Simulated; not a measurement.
# TiZnH12O6F6 — 49Ti NMR of the central transition

Cell: a computed structure from the Materials Project (it need not be an observed phase), taken as it stands.

Space group R-3:H (No. 148); a = 9.6606, c = 10.1425 Å, γ = 120.00°.

| site | Wyckoff | site symmetry | x | y | z |
| --- | --- | --- | --- | --- | --- |
| Ti | 3b | -3. | 0.0000 | 0.0000 | 0.5000 |
| Zn | 3a | -3. | 0.0000 | 0.0000 | 0.0000 |
| H3 | 18f | 1 | 0.8281 | 0.0049 | 0.2168 |
| H4 | 18f | 1 | 0.6276 | 0.7390 | 0.5687 |
| O | 18f | 1 | 0.5142 | 0.6709 | 0.5465 |
| F | 18f | 1 | 0.8552 | 0.0242 | 0.3899 |

One atom of each set is listed; the run and its k-mesh use a cell of 26 atoms with edges of 6.52, 6.52, 6.52 Å.

Computed with an electronic-structure code: DFT, PBE, plane waves and PAW, scalar-relativistic, 420 eV cutoff, Γ-centred 3×3×3 k-points, Fermi–Dirac smearing 0.02 eV.

49Ti has I = 7/2 and Q = 247.0 mb (Pyykkö 2018); at 7.05 T its Larmor frequency is ν₀ = 17.0 MHz. Only the quadrupole interaction is simulated: positions count from each site's isotropic chemical shift, and J coupling is left out, as are shift anisotropy and dipolar coupling, which fast spinning averages.

Simulated pattern of one Ti site (fast magic-angle spinning, Gaussian broadening 0.3 kHz):

offset (kHz), height and a bar:
```
   -9.167          0 
   -8.897          1 
   -8.627          4 #
   -8.357          5 #
   -8.087          5 #
   -7.818          5 ##
   -7.548          5 ##
   -7.278          5 ##
   -7.008          5 ##
   -6.738          6 ##
   -6.468          6 ##
   -6.198          6 ##
   -5.928          7 ##
   -5.658         33 ##########
   -5.388         79 ########################
   -5.118         55 #################
   -4.848         44 #############
   -4.578         39 ############
   -4.308         36 ###########
   -4.038         35 ##########
   -3.768         34 ##########
   -3.498         34 ##########
   -3.228         35 ##########
   -2.958         36 ###########
   -2.688         38 ###########
   -2.418         40 ############
   -2.149         45 #############
   -1.879         53 ################
   -1.609         74 ######################
   -1.339        100 ##############################
   -1.069         25 #######
   -0.799          0
```

**Question.** Which |C_Q| and η does the pattern imply?

**Answer.** The pattern spans 7.56 kHz before broadening and its centre of gravity is at -3.53 kHz, which fixes P_Q; the places of the horns and steps fix η. That gives P_Q = 4.84 MHz, |C_Q| = 4.84 MHz and η = 0.00. The sign of C_Q can't be read from the pattern.

An axis of threefold or higher order runs through Ti, so V_zz lies along it and η is zero.

Hardware: 1 thread of Intel Xeon 6975P-C (Granite Rapids) (x86_64; 16 cores open to the job, memory cap 2.5 GiB, no GPU), a shared host with a load of 0.6 a core. Wall time 11 s, CPU time 11 s, peak memory 0.65 GiB.
